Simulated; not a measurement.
# Nb3Si: the effect of functional

Nb3Si:

```
CELL_PARAMETERS angstrom
4.24795 0.00000 0.00000
0.00000 4.24795 0.00000
0.00000 0.00000 4.24795
ATOMIC_POSITIONS crystal
Nb 0.50000 0.50000 0.00000
Nb 0.50000 0.00000 0.50000
Nb 0.00000 0.50000 0.50000
Si 0.00000 0.00000 0.00000
```

The cell isn't the ideal one: volume scaled by 1.02.

Alike in all runs:

| Property | Result |
| --- | --- |
| Program | unnamed code |
| Task | single point |
| Potentials or basis | built-in PAW |
| Cutoff | 420 eV (not typed: the program's choice for these potentials) |
| k mesh | 6 × 6 × 6 |
| Occupations | fermi-dirac, width 0.05 eV |
| Spin | no spin polarisation |

Q: One run gave: pressure -17.5 GPa. Which functional did it use?
A. PBEsol
B. LDA
C. PBE

A: C.

```tsv
functional	pressure (GPa)
LDA	-24.7
PBE	-17.5
PBEsol	-21.9
```

Caveats: the PAW data sets come from PBE, with cores solved anew for the run's functional, which leaves a small shift of forces and pressure (some runs).

Wall times with 4 atoms in the input: PBE single point, 1.9 s; LDA single point, 2 s; PBEsol single point, 2.5 s. They ran on one thread of Intel Xeon at 2.3 GHz. This isn't a like-for-like benchmark. The hosts were shared, and the program was a development build.
